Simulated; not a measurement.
# What DFT gives for K2OsCl6

```
K Os Cl
1.0
     0.00000    4.93363    4.93363
     4.93363    0.00000    4.93363
     4.93363    4.93363    0.00000
K Os Cl
2 1 6
Direct
  0.25000 0.25000 0.25000
  0.75000 0.75000 0.75000
  0.00000 0.00000 0.00000
  0.75700 0.24300 0.24300
  0.24300 0.75700 0.24300
  0.24300 0.75700 0.75700
  0.75700 0.24300 0.75700
  0.24300 0.24300 0.75700
  0.75700 0.75700 0.24300
```

Level: PBE, no spin polarisation; 420 eV; 6×6×6 Γ-centred mesh; fermi-dirac occupations (width 0.1 eV); the program, fixed geometry.

Where is the largest force?

The largest is on Cl4 (and as large on other atoms): 0.76 eV/Å, components (-0.76, 0.00, 0.00). It makes 0° with the line to a nearest neighbour, Os3 at 2.40 Å, pointing towards it.

What does the stress say?

The pressure is -1.7 GPa (compression positive), so with the atoms held at these fractions the cell would first shrink.

Is there a gap?

It is a metal, with about 11 states/eV a cell as the mean within 0.25 eV of the Fermi level, mostly Os d (65 %) and Cl p (33 %).

Describe some of the short contacts.

Os–Cl at 2.40 Å: least valence density 0.58 e/Å³ and ELF 0.27 there. K–Cl at 3.49 Å: least valence density 0.04 e/Å³ and ELF 0.02 there, so no covalent bond. Both are smooth PAW fields, read partly inside the augmentation spheres.

Origin: a database entry at a rescaled volume. Caveats: many states at the Fermi level without spin polarisation, so a magnetic state may lie lower; the Fermi level lies in a narrow band between gaps, which spin or distortion may split; correlation that this level lacks may open a gap in such a compound.

Timing: the run behind this (9 atoms in its input) took 66 s on one thread (processor not recorded). The program was a development build.
